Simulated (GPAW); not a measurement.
# Ta2Se (P4/nmm) in GPAW: further runs

One crystal, Ta2Se, is run at these levels: optPBE-vdW, PBE, LDA; tasks: band structure, equation of state.

All numbers are computed with GPAW 26.7.0; they aren't measurements. Logs are shortened: lines on timing, memory, paths and dates and some standing lists are left out, and cuts for length are marked. The log counts tension as positive stress, the text compression.

## Step 1: The structure

Symmetry: P4/nmm, No. 129, tetragonal system. Conventional cell: a = 3.375 Å, b = 3.375 Å, c = 9.832 Å, α = 90.00°, β = 90.00°, γ = 90.00°. Around Ta (site symmetry 4mm) lie 9 Ta at 2.83 to 3.17 Å and 1 Se at 2.84 Å. Around Ta (site symmetry 4mm) lie 4 Se at 2.67 Å and 4 Ta at 2.90 Å. Se (site symmetry 4mm) has 5 Ta at 2.67 to 2.84 Å as nearest neighbours.

## Step 2: Band structure, optPBE-vdW, spin-orbit coupling, no magnetisation

Input file run.py:

```python
import numpy as np
from ase import Atoms
from ase.dft.bandgap import bandgap
from ase.io import write
from gpaw import GPAW, PW
from gpaw.spinorbit import soc_eigenstates

atoms = Atoms(['Ta', 'Ta', 'Ta', 'Ta', 'Se', 'Se'],
              cell=[[3.375, 0.0, 0.0],
                    [0.0, 3.375, 0.0],
                    [0.0, 0.0, 9.832]],
              scaled_positions=[[0.0, 0.5, 0.9224],
                                [0.5, 0.0, 0.0776],
                                [0.0, 0.5, 0.2447],
                                [0.5, 0.0, 0.7553],
                                [0.0, 0.5, 0.6335],
                                [0.5, 0.0, 0.3665]],
              pbc=True)

calc = GPAW(mode=PW(600),
            xc={'name': 'optPBE-vdW', 'backend': 'libvdwxc'},
            kpts={'size': (5, 5, 2), 'gamma': True},
            occupations={'name': 'fermi-dirac', 'width': 0.05},
            nbands=56,
            convergence={'density': 1e-05, 'energy': 1e-05},
            maxiter=150,
            txt='gpaw.txt')
atoms.calc = calc
energy = atoms.get_potential_energy()
forces = atoms.get_forces()
calc.write('gs.gpw')
write('result.traj', atoms)
print(f'Energy: {energy:.6f} eV')
print('Forces (eV/A):')
print(forces.round(4))
print('Fermi level:', round(calc.get_fermi_level(), 4), 'eV')
print(f'Gap: {bandgap(calc)[0]:.4f} eV, direct: {bandgap(calc, direct=True)[0]:.4f} eV')

path = atoms.cell.bandpath('GXMGZRAZ,XR,MA', npoints=100, eps=1e-4)
bs_calc = calc.fixed_density(kpts=path, symmetry='off', nbands=82,
                             convergence={'bands': 'CBM+6.0', 'eigenstates': 1e-6}, txt='bands.txt')
bs = bs_calc.band_structure()
bs.write('bs.json')
print(f'Gap on the path: {bandgap(bs_calc)[0]:.4f} eV')

soc = soc_eigenstates(bs_calc, theta=0, phi=0)
np.savetxt('soc_bands.dat', soc.eigenvalues(), fmt='%.4f')
mesh = soc_eigenstates('gs.gpw', theta=0, phi=0)
np.savetxt('soc_mesh.dat', mesh.eigenvalues(), fmt='%.4f')
print('Fermi level with spin-orbit coupling:', round(mesh.fermi_level, 4), 'eV')
```

Potentials or basis: GPAW PAW data sets (gpaw-data 1.2.1), pw.

The run is started by

```sh
OMP_NUM_THREADS=1 python run.py
```

gpaw.txt:

```text
__  _  _
 | _ |_)|_||  |
 |__||  | ||/\| - 26.7.0

Input parameters:
  mode=PW(ecut=600.0),
  convergence={'density': 1e-05, 'energy': 1e-05},
  kpts=MonkhorstPack(size=(5, 5, 2), gamma=True),
  maxiter=150,
  nbands=56,
  occupations=Occupations(name='fermi-dirac', width=0.05),
  xc=XC(name='optPBE-vdW', backend='libvdwxc')

Diagonalizing LCAO Hamiltonian
Converting LCAO to pw mode
   .-------.
  /|       |
 *Ta       |
 | |       |
 | |       |
 |Se Ta    |
 | |       |
 | |       |
 | |       |
 | |       |
 |Ta Se    |
 | |       |
 | .-------.
 |/  Ta   /
 *-------*

Atoms  # Å, Bohr magnetons
|   | symbol |        x |        y |        z |    initial magnetic moments |
|---|--------|----------|----------|----------|-----------------------------|
| 0 |     Ta | 0.000000 | 1.687500 | 9.069037 | ( 0.0000,  0.0000,  0.0000) |
| 1 |     Ta | 1.687500 | 0.000000 | 0.762963 | ( 0.0000,  0.0000,  0.0000) |
| 2 |     Ta | 0.000000 | 1.687500 | 2.405890 | ( 0.0000,  0.0000,  0.0000) |
| 3 |     Ta | 1.687500 | 0.000000 | 7.426110 | ( 0.0000,  0.0000,  0.0000) |
| 4 |     Se | 0.000000 | 1.687500 | 6.228572 | ( 0.0000,  0.0000,  0.0000) |
| 5 |     Se | 1.687500 | 0.000000 | 3.603428 | ( 0.0000,  0.0000,  0.0000) |

Unit cell  # Å
| periodic |        x |        y |        z |  lengths |    angles |
|----------|----------|----------|----------|----------|-----------|
|      yes | 3.375000 | 0.000000 | 0.000000 | 3.375000 | 90.000000 |
|      yes | 0.000000 | 3.375000 | 0.000000 | 3.375000 | 90.000000 |
|      yes | 0.000000 | 0.000000 | 9.832000 | 9.832000 | 90.000000 |

Number of symmetries: 8
Symmetry operations  # r_c * U_cc + t_c -> r_c
|   | kind |            matrix            |
|---|------|------------------------------|
| 0 |  E   |  1, 0, 0,  0, 1, 0,  0, 0, 1 |
| 1 |  σ   |  1, 0, 0,  0,-1, 0,  0, 0, 1 |
| 2 |  C2  |  0, 1, 0,  1, 0, 0,  0, 0,-1 |
| 3 |  S4  |  0, 1, 0, -1, 0, 0,  0, 0,-1 |
| 4 |  S4  |  0,-1, 0,  1, 0, 0,  0, 0,-1 |
| 5 |  C2  |  0,-1, 0, -1, 0, 0,  0, 0,-1 |
| 6 |  σ   | -1, 0, 0,  0, 1, 0,  0, 0, 1 |
| 7 |  C2  | -1, 0, 0,  0,-1, 0,  0, 0, 1 |

BZ-sampling:
  Number of BZ points: 50
  Number of IBZ points: 12

  Monkhorst-Pack size: [5, 5, 2]
  Monkhorst-Pack shift: [0.0, 0.0, 0.25]

K-points  # in reciprocal-cell coordinates
|     |                                coordinates |     weight |
|-----|--------------------------------------------|------------|
|   0 | (  0.00000000,   0.00000000,   0.00000000) | 0.02000000 |
|   1 | (  0.00000000,   0.00000000,   0.50000000) | 0.02000000 |
|   2 | (  0.20000000,   0.00000000,   0.00000000) | 0.08000000 |
|   3 | (  0.20000000,   0.00000000,   0.50000000) | 0.08000000 |
|   4 | (  0.20000000,   0.20000000,   0.00000000) | 0.08000000 |
|   5 | (  0.20000000,   0.20000000,   0.50000000) | 0.08000000 |
|   6 | (  0.40000000,   0.00000000,   0.00000000) | 0.08000000 |
|   7 | (  0.40000000,   0.00000000,   0.50000000) | 0.08000000 |
|   8 | (  0.40000000,   0.20000000,   0.00000000) | 0.16000000 |
|   9 | (  0.40000000,   0.20000000,   0.50000000) | 0.16000000 |
| ... |                                            |            |
|  11 | (  0.40000000,   0.40000000,   0.50000000) | 0.08000000 |

Plane wave coefficients: 3776
Cutoff: 600.0 eV

Spin-components: 1 (collinear spins)
Bands:           56
Projectors:      34
Spin-degeneracy: 2
Datatype:        complex128

Parallelization:
  kpt:    1
  domain: 1
  band:   1

Density:
  Valence electrons: 64.0
  Components: 1
  Grid points: [20 20 56]
  Charge: 0.0  # |e|

Potential:
  Grid points: [20 20 56]

species:
  Ta:
    name:    Tantalum
    Z:       73.0
    valence: 13
    core:    60
    charge:  0.0  # [|e|]
    compensation charges:
      type: gauss
      rc: 0.42  # [Å]
      lmax: 2
    cutoffs:
      filter: 2.36  # [Å]
      core: 3.45  # [Å]
    projectors
    | kind |    occ | energy [eV] | rcut [Å] |
    |------|--------|-------------|----------|
    |   5s |  2.000 |     -72.790 |    1.365 |
    |   6s |  2.000 |      -5.429 |    1.365 |
    |   5p |  6.000 |     -39.427 |    1.349 |
    |   6p |  0.000 |      -1.396 |    1.349 |
    |   5d |  3.000 |      -3.603 |    1.307 |
    |    d |        |      23.609 |    1.307 |

    Using partial waves for Ta as LCAO basis

  Se:
    name:    Selenium
    Z:       34.0
    valence: 6
    core:    28
    charge:  0.0  # [|e|]
    compensation charges:
      type: gauss
      rc: 0.27  # [Å]
      lmax: 2
    cutoffs:
      filter: 1.77  # [Å]
      core: 2.67  # [Å]
    projectors
    | kind |    occ | energy [eV] | rcut [Å] |
    |------|--------|-------------|----------|
    |   4s |  2.000 |     -17.277 |    0.847 |
    |   4p |  4.000 |      -6.512 |    1.005 |
    |    s |        |       9.935 |    0.847 |
    |    p |        |      20.699 |    1.005 |
    |    d |        |       0.000 |    0.847 |

    Using partial waves for Se as LCAO basis

Reference energy: -1828896.829865  # eV

eigensolver:
  PPCG
  Converge bands: occupied
  niter=2

density mixing:
  MSR1-Mixer
  Pratt-step length: 0.05
  Maximum mixing coefficient: 0.75
  Old densities: 10
  SVD Regularization: 0.005
  Good broyden scale: 1.0
  Trust region scale: 1.0
  Backstep threshold: 4.0
  History deletion threshold: 6.0
  Fourier metric: weight=20.0, sigma=0.015

occupation numbers:
  Fermi-Dirac:
    width: 0.0500  # eV

poisson solver:
  ecut: 4800.0  # eV

xc functional:
  name: vdW-optPBE with libvdwxc
  Mode: serial
  Semilocal: GGA_X_OPTPBE_VDW+LDA_C_PW with 2 nearest neighbor stencil
  Corresponding non-local functional: vdW-DF
  Local blocksize: 40 x 40 x 112
  PAW datasets: PBE

convergence criteria:
- Maximum integral of absolute [dens]ity change: 1e-05 electrons / valence electron
- Maximum [total energy] change in last 3 cyles: 1e-05 eV / valence electron
- Maximum integral of absolute [eigenst]ate change: 4e-08 eV^2 / valence electron
maximum number of iterations: 150

SCF iterations
|iter     | |      energy | eigst |  dens |
|---------|-|-------------|-------|-------|
|iter:   1| | -188.636870 | +0.12 |       |
|iter:   2| | -186.723340 | -1.82 | -1.13 |
|iter:   3| | -186.070746 | -1.77 | -1.29 |
|iter:   4| | -186.037770 | -2.08 | -1.43 |
|iter:   5| | -185.888332 | -1.97 | -1.58 |
|iter:   6| | -185.899151 | -3.32 | -2.11 |
|iter:   7| | -185.898789 | -3.75 | -2.32 |
|iter:   8| | -185.898069 | -4.51 | -2.81 |
|iter:   9| | -185.898077 | -5.81 | -3.41 |
|iter:  10| | -185.898072c| -6.66 | -3.84 |
|iter:  11| | -185.898072c| -7.53c| -4.37 |
|iter:  12| | -185.898072c| -8.35c| -5.07c|

Converged in 12 steps
Energy contributions relative to reference atoms: (reference = -1828896.829865)

Energy contributions:
  Kinetic:          82.549481
  Coulomb:         -79.829802
  Zero:             -1.427686
  External:          0.000000
  Xc:             -187.176469
  Entropy:          -0.027192
  Spinorbit:         0.000000
  ----------------------------
  Free energy:    -185.911668
  Extrapolated:   -185.898072

dipole moment: (-36.578223, -36.578223, 0.000046)  # |e|*Ang

Fermi level: 11.474
Eigenvalues  # (at kpt = [0.000, 0.000, 0.000])
| band index |      eig [eV] | occ [0-2] |
|------------|---------------|-----------|
|          0 |       -57.036 |     2.000 |
|        ... |               |           |
|         22 |         7.453 |     2.000 |
|         23 |         8.217 |     2.000 |
|         24 |         8.228 |     2.000 |
|         25 |         8.228 |     2.000 |
|         26 |         8.774 |     2.000 |
|         27 |         8.774 |     2.000 |
[... 8 lines left out ...]
|         36 |        13.020 |     0.000 |
|         37 |        13.468 |     0.000 |
|        ... |               |           |
|         55 |        23.935 |     0.000 |

No gap
No difference between direct/indirect transitions

Forces  # eV/Ang
|        x |       y |        z |
|----------|---------|----------|
|  0.00000 | 0.00000 |  0.15990 |  # Ta   0
|  0.00000 | 0.00000 | -0.15990 |  # Ta   1
|  0.00000 | 0.00000 | -0.00775 |  # Ta   2
|  0.00000 | 0.00000 |  0.00775 |  # Ta   3
|  0.00000 | 0.00000 | -0.31667 |  # Se   4
| -0.00000 | 0.00000 |  0.31667 |  # Se   5

# Writing to gs.gpw (mode='')
```

Run time: 5.7 min. Hardware: 1 thread of Arm Neoverse V1, shared host; peak memory 1 GiB.

Results:

```yaml
Free_energy: -185.9117 eV
Largest_force: 0.317 eV/Å
Band_gap_along_the_path: none (metal or under the smearing width)
```

Forces on the atoms (eV/Å):
```
Ta   0.000  0.000  0.160
Ta   0.000  0.000 -0.160
Ta   0.000  0.000 -0.008
Ta   0.000  0.000  0.008
Se   0.000  0.000 -0.317
Se   0.000  0.000  0.317
```

Levels at the corners of the path, in eV from the Fermi level:
| point | band 60 | band 61 | band 62 | band 63 | band 64 | band 65 | band 66 | band 67 | band 68 | band 69 |
| --- | --- | --- | --- | --- | --- | --- | --- | --- | --- | --- |
| Γ | -0.26 | -0.06 | -0.06 | 0.08 | 0.08 | 0.35 | 0.35 | 0.51 | 0.51 | 0.79 |
| X | -1.43 | -1.15 | -1.15 | -1.15 | -1.15 | 0.54 | 0.54 | 0.54 | 0.54 | 1.22 |
| M | -1.83 | -0.31 | -0.31 | -0.31 | -0.31 | 1.34 | 1.34 | 1.34 | 1.34 | 2.64 |
| Γ | -0.26 | -0.06 | -0.06 | 0.08 | 0.08 | 0.35 | 0.35 | 0.51 | 0.51 | 0.79 |
| Z | -0.25 | -0.06 | -0.06 | 0.06 | 0.06 | 0.35 | 0.35 | 0.49 | 0.50 | 0.78 |
| R | -1.48 | -1.00 | -1.00 | -1.00 | -1.00 | 0.73 | 0.73 | 0.73 | 0.73 | 1.44 |
| A | -1.83 | -0.28 | -0.28 | -0.28 | -0.28 | 0.82 | 0.82 | 0.82 | 0.82 | 2.79 |
| Z | -0.25 | -0.06 | -0.06 | 0.06 | 0.06 | 0.35 | 0.35 | 0.49 | 0.50 | 0.78 |
| X | -1.43 | -1.15 | -1.15 | -1.15 | -1.15 | 0.54 | 0.54 | 0.54 | 0.54 | 1.22 |
| R | -1.48 | -1.00 | -1.00 | -1.00 | -1.00 | 0.73 | 0.73 | 0.73 | 0.73 | 1.44 |
| M | -1.83 | -0.31 | -0.31 | -0.31 | -0.31 | 1.34 | 1.34 | 1.34 | 1.34 | 2.64 |
| A | -1.83 | -0.28 | -0.28 | -0.28 | -0.28 | 0.82 | 0.82 | 0.82 | 0.82 | 2.79 |

Caveat: the k mesh is coarse (spacing up to 0.37 Å⁻¹), so the values aren't converged; spin-orbit coupling was added after a scalar SCF, so levels and gaps hold it while energy, forces, pressure and moments don't; this program's spin-orbit splittings come out too wide for heavy elements; the PAW data sets were made with another functional, which shifts forces and pressure a little.

(Continued in part 2 of 2.)
